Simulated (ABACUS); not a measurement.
# In2Pt (Damiaoite) (Fm-3m) in ABACUS: reference runs

How does In2Pt (Damiaoite) come out in PBE? The cell is run as given and disturbed.

All numbers are computed with ABACUS 3.10.1; they aren't measurements. Logs are shortened: lines on timing, memory, paths and dates and some standing lists are left out, and cuts for length are marked.

### 1 Starting point

It takes space group Fm-3m (No. 225, cubic). The conventional cell has a = 6.364 Å, b = 6.364 Å, c = 6.364 Å, α = 90.00°, β = 90.00°, γ = 90.00°. Pt (site symmetry m-3m) has 8 In at 2.76 Å as nearest neighbours. In (site symmetry -43m) has 4 Pt at 2.76 Å as nearest neighbours.

### 2 Single point, PBE

INPUT reads:

```
INPUT_PARAMETERS
suffix              In2Pt
calculation         scf
basis_type          pw
pseudo_dir          ./
symmetry            1
dft_functional      pbe
ecutwfc             84
pseudo_rcut         10
nspin               1
nbands              27
ks_solver           dav
smearing_method     fd
smearing_sigma      0.00367493
scf_thr             1e-08
scf_nmax            100
mixing_type         broyden
mixing_beta         0.7
cal_force           1
cal_stress          1
kpar                4
```

STRU reads:

```
ATOMIC_SPECIES
Pt 195.0840 Pt.upf
In 114.8180 In.upf

LATTICE_CONSTANT
1.8897261246

LATTICE_VECTORS
0.0000000000 3.1820000000 3.1820000000
3.1820000000 0.0000000000 3.1820000000
3.1820000000 3.1820000000 0.0000000000

ATOMIC_POSITIONS
Direct

Pt
0.0
1
0.0000000000 0.0000000000 0.0000000000 1 1 1

In
0.0
2
0.7500000000 0.7500000000 0.7500000000 1 1 1
0.2500000000 0.2500000000 0.2500000000 1 1 1
```

KPT reads:

```
K_POINTS
0
Gamma
7 7 7 0 0 0
```

Potentials or basis: PseudoDojo NC SR 0.4.1 PBE standard, plane waves.

The run is started by

```sh
OMP_NUM_THREADS=1 mpirun -np 4 abacus > log
```

running log:

```text
ABACUS v3.10.1

               Atomic-orbital Based Ab-initio Computation at UStc

 ------------------------------------------------------------------------------------

 READING GENERAL INFORMATION
                           global_out_dir = OUT.In2Pt/
                           global_in_card = INPUT
                               pseudo_dir = ./
                              orbital_dir =
                                    DSIZE = 4
                                    GSIZE = 1

 READING UNITCELL INFORMATION
                                    ntype = 2
                  lattice constant (Bohr) = 1.88973
              lattice constant (Angstrom) = 1

 READING ATOM TYPE 1
                               atom label = Pt
                      L=0, number of zeta = 1
                      L=1, number of zeta = 1
                      L=2, number of zeta = 1
             number of atom for this type = 1

 READING ATOM TYPE 2
                               atom label = In
                      L=0, number of zeta = 1
                      L=1, number of zeta = 1
                      L=2, number of zeta = 1
             number of atom for this type = 2

                        TOTAL ATOM NUMBER = 3
DIRECT COORDINATES
    atom                   x                   y                   z     mag                  vx                  vy                  vz
taud_Pt1            0.0000000000        0.0000000000        0.0000000000  0.0000        0.0000000000        0.0000000000        0.0000000000
taud_In1            0.7500000000        0.7500000000        0.7500000000  0.0000        0.0000000000        0.0000000000        0.0000000000
taud_In2            0.2500000000        0.2500000000        0.2500000000  0.0000        0.0000000000        0.0000000000        0.0000000000

                          Volume (Bohr^3) = 434.838
                             Volume (A^3) = 64.4362

 Lattice vectors: (Cartesian coordinate: in unit of a_0)
                   +0              +3.182              +3.182
               +3.182                  +0              +3.182
               +3.182              +3.182                  +0
 Reciprocal vectors: (Cartesian coordinate: in unit of 2 pi/a_0)
            -0.157134           +0.157134           +0.157134
            +0.157134           -0.157134           +0.157134
            +0.157134           +0.157134           -0.157134
 The esolver type has been set to : ksdft_pw

                PAO radial cut off (Bohr) = 10

 Read in pseudopotential file is Pt.upf
                     pseudopotential type = NC
          exchange-correlation functional = PBE
                 nonlocal core correction = 1
                        valence electrons = 18
                                     lmax = 3
                           number of zeta = 4
                     number of projectors = 8
                           L of projector = 0
                           L of projector = 0
                           L of projector = 1
                           L of projector = 1
                           L of projector = 2
                           L of projector = 2
                           L of projector = 3
                           L of projector = 3
                PAO radial cut off (Bohr) = 10

 Read in pseudopotential file is In.upf
                     pseudopotential type = NC
          exchange-correlation functional = PBE
                 nonlocal core correction = 1
                        valence electrons = 13
                                     lmax = 2
                           number of zeta = 3
                     number of projectors = 6
                           L of projector = 0
                           L of projector = 0
                           L of projector = 1
                           L of projector = 1
                           L of projector = 2
                           L of projector = 2
     initial pseudo atomic orbital number = 28

 SETUP THE ELECTRONS NUMBER
            electron number of element Pt = 18
      total electron number of element Pt = 18
            electron number of element In = 13
      total electron number of element In = 26
            AUTOSET number of electrons:  = 44
                           occupied bands = 22
                                   NBANDS = 27
                                   NLOCAL = 27

%%%%%%%%%%%%%%%%%%%%%%%%%%%%%%%%%%%%%%%%%%%%%%%%%%%%%%%%%%%%%%%%%%%%%%%%%%%%%%%%%%%%%%%%%%%%%%%%%%%%%%%%%%
 Warning: the number of valence electrons in pseudopotential > 10 for Pt: [Xe] 4f14 5d9 6s1
 Warning: the number of valence electrons in pseudopotential > 3 for In: [Kr] 4d10 5s2 5p1
 Pseudopotentials with additional electrons can yield (more) accurate outcomes, but may be less efficient.
 If you're confident that your chosen pseudopotential is appropriate, you can safely ignore this warning.
%%%%%%%%%%%%%%%%%%%%%%%%%%%%%%%%%%%%%%%%%%%%%%%%%%%%%%%%%%%%%%%%%%%%%%%%%%%%%%%%%%%%%%%%%%%%%%%%%%%%%%%%%%

 SETUP THE PLANE WAVE BASIS
 energy cutoff for charge/potential (unit:Ry) = 336
            fft grid for charge/potential = [ 50, 50, 50 ]
                        fft grid division = [ 1, 1, 1 ]
        big fft grid for charge/potential = [ 50, 50, 50 ]
                                     nbxx = 125000
[... 60 lines left out ...]
                       right hand lattice = 1
(for k-lattice: )
                             BRAVAIS TYPE = 2
                     BRAVAIS LATTICE NAME = 02. Cubic I (body-centered)
                                    ibrav = 2
                       right hand lattice = 1
                        ROTATION MATRICES = 48
                               nkstot_ibz = 20
K-POINTS REDUCTION ACCORDING TO SYMMETRY
     IBZ    DIRECT_X    DIRECT_Y    DIRECT_Z  WEIGHT  ibz2bz
       1  0.00000000  0.00000000  0.00000000  0.0029       0
       2  0.14285714  0.14285714  0.14285714  0.0233       1
       3  0.28571429  0.28571429  0.28571429  0.0233       2
       4  0.42857143  0.42857143  0.42857143  0.0233       3
       5  0.14285714  0.14285714  0.00000000  0.0175       8
       6  0.28571429  0.14285714  0.28571429  0.0700       9
[... 12 lines left out ...]
      19 -0.42857143  0.42857143  0.14285714  0.0700      74
      20 -0.28571429  0.42857143  0.28571429  0.0700      75

                               nkstot now = 20
[... K-POINTS DIRECT COORDINATES: 20 rows ...]

           k-point number in this process = 5
       minimum distributed K point number = 5
[... stars of the k points ...]

[... K-POINTS CARTESIAN COORDINATES: 5 rows ...]

[... K-POINTS DIRECT COORDINATES: 5 rows ...]

 SETUP PLANE WAVES FOR WAVE FUNCTIONS
     energy cutoff for wavefunc (unit:Ry) = 84
              fft grid for wave functions = [ 50, 50, 50 ]
                    number of plane waves = 6375
                         number of sticks = 451

 PARALLEL PW FOR WAVE FUNCTIONS
     PROC   COLUMNS(POT)             PW
        1            451           6375
 --------------- sum -------------------
        1            451           6375

 SETUP NONLOCAL PSEUDOPOTENTIALS IN PLANE WAVE BASIS
 Pt non-local projectors:
 projector 1 L=0
 projector 2 L=0
 projector 3 L=1
 projector 4 L=1
 projector 5 L=2
 projector 6 L=2
 projector 7 L=3
 projector 8 L=3
 In non-local projectors:
 projector 1 L=0
 projector 2 L=0
 projector 3 L=1
 projector 4 L=1
 projector 5 L=2
 projector 6 L=2
      TOTAL NUMBER OF NONLOCAL PROJECTORS = 68

 Init Non-Local PseudoPotential table :
 Init Non-Local-Pseudopotential done.

                                     npwx = 5709

 Make real space PAO into reciprocal space.
       max mesh points in Pseudopotential = 1001
     dq(describe PAO in reciprocal space) = 0.01
                                    max q = 1104

 number of pseudo atomic orbitals for Pt is 4
WARNING: norm of atomic wavefunction # 3 of atomic type Pt is 0.999998, renormalized
WARNING: norm of atomic wavefunction # 4 of atomic type Pt is 0.999941, renormalized

 number of pseudo atomic orbitals for In is 3
WARNING: norm of atomic wavefunction # 2 of atomic type In is 0.999992, renormalized
WARNING: norm of atomic wavefunction # 3 of atomic type In is 0.998067, renormalized

 -------------------------------------------
 SELF-CONSISTENT
 -------------------------------------------
                                 init_chg = atomic

 PW ALGORITHM --------------- ION=   1  ELEC=   1--------------------------------

 Notice: Threshold on eigenvalues was too large.
 hsover_error=0.44 > DRHO=0.0717587
 Origin diag ethr = 0.01
 New diag ethr = 0.000163088

 Density error is 0.0745842244667
                          Error Threshold = 0.000163088013101
----------------------------------------------------------
     Energy           Rydberg                 eV
----------------------------------------------------------
 E_KohnSham     -527.0759446417      -7171.2361258599
 E_Harris       -530.5346538809      -7218.2942792383
 E_Fermi        1.0325847919         14.0490368382
----------------------------------------------------------
[... 75 lines left out ...]
 Density error is 1.02001910961e-09
                          Error Threshold = 8.42796150101e-11
----------------------------------------------------------
     Energy           Rydberg                 eV
----------------------------------------------------------
 E_KohnSham     -527.0921680868      -7171.4568571540
 E_KS(sigma->0) -527.0916915904      -7171.4503740883
 E_Harris       -527.0922982429      -7171.4586280194
 E_band         -18.4041062631       -250.4007117760
 E_one_elec     -169.7605346467      -2309.7105667214
 E_Hartree      116.0164528710       1578.4848207942
 E_xc           -127.9250894275      -1740.5101333731
 E_Ewald        -345.4220438909      -4699.7080117223
 E_entropy(-TS) -0.0009529927        -0.0129661314
 E_descf        0.0000000000         0.0000000000
 E_exx          0.0000000000         0.0000000000
 E_Fermi        1.0227871348         13.9157328747
----------------------------------------------------------

 charge density convergence is achieved
 final etot is -7171.4568572 eV
 EFERMI = 13.915732875 eV

 STATE ENERGY(eV) AND OCCUPATIONS    NSPIN == 1
 1/5 kpoint (Cartesian) = 0.0000 0.0000 0.0000 (5673 pws)
       1       -84.5468     0.00583090
       2       -38.7196     0.00583090
       3       -38.7196     0.00583090
       4       -38.7196     0.00583090
       5      -0.898393     0.00583090
       6      -0.898393     0.00583090
[... 135 lines left out ...]
      26        19.2522    1.55614e-48
      27        20.2562    2.95882e-57

------------------------------------------------------------------------------------------
 TOTAL-FORCE (eV/Angstrom)
------------------------------------------------------------------------------------------
                       Pt1         0.0000000000         0.0000000000         0.0000000000
                       In1         0.0000000000         0.0000000000         0.0000000000
                       In2         0.0000000000         0.0000000000         0.0000000000
------------------------------------------------------------------------------------------

----------------------------------------------------------------
 TOTAL-STRESS (KBAR)
----------------------------------------------------------------
        56.7518527780         0.0000000000         0.0000000000
         0.0000000000        56.7518527780        -0.0000000000
         0.0000000000        -0.0000000000        56.7518527780
----------------------------------------------------------------
 TOTAL-PRESSURE: 56.751853 KBAR

 --------------------------------------------
 !FINAL_ETOT_IS -7171.4568571540012272 eV
 --------------------------------------------
```

Wall time 10 s (4 MPI ranks of Intel Xeon Platinum 8488C (Sapphire Rapids), shared host); peak memory 0.56 GiB.

Results:

| Item | Value |
| --- | --- |
| Free energy | -7171.4569 eV |
| Pressure | 5.7 GPa |
| Band gap on the k mesh | none (metal or under the smearing width) |

### 3 Single point, PBE (atoms moved at random, drawn with an rms of 0.05 Å)

INPUT, as its differences from that of step 2:

```diff
@@ -20,2 +20,4 @@
 cal_stress          1
-kpar                4
+out_chg             1
+out_pot             2
+out_elf             1
```

STRU reads:

```
ATOMIC_SPECIES
Pt 195.0840 Pt.upf
In 114.8180 In.upf

LATTICE_CONSTANT
1.8897261246

LATTICE_VECTORS
0.0000000000 3.1820000000 3.1820000000
3.1820000000 0.0000000000 3.1820000000
3.1820000000 3.1820000000 0.0000000000

ATOMIC_POSITIONS
Direct

Pt
0.0
1
-0.0072930000 0.0138540000 0.0096630000 1 1 1

In
0.0
2
0.7519250000 0.7467670000 0.7509180000 1 1 1
0.2523290000 0.2387400000 0.2376570000 1 1 1
```

KPT is that of step 2.

Potentials or basis: PseudoDojo NC SR 0.4.1 PBE standard, plane waves.

The run is started by

```sh
OMP_NUM_THREADS=1 mpirun -np 4 abacus > log
```

Run time: 92 s. Hardware: 4 MPI ranks of Intel Xeon Platinum 8488C (Sapphire Rapids), shared host; peak memory 0.8 GiB.

The run converged. Its results:

```yaml
Free_energy: -7171.3726 eV
Pressure: 6.5 GPa
Largest_force: 1.145 eV/Å
Band_gap_on_the_k_mesh: none (metal or under the smearing width)
```

Forces in eV/Å, atoms in the order of the input:
```
Pt  -1.021 -0.271 -0.443
In   0.202 -0.134  0.055
In   0.819  0.404  0.388
```

Stress tensor (GPa, compression positive):
```
6.18 0.75 1.26
0.75 6.69 1.50
1.26 1.50 6.64
```

Levels at points of the mesh, in eV from the Fermi level:
| k point | band 19 | band 20 | band 21 | band 22 | band 23 | band 24 | band 25 |
| --- | --- | --- | --- | --- | --- | --- | --- |
| (0.00, 0.00, 0.00) | -2.90 | -2.89 | 1.06 | 4.26 | 4.28 | 4.45 | 4.78 |

Spin-orbit coupling is left out, which matters for the levels of Pt.
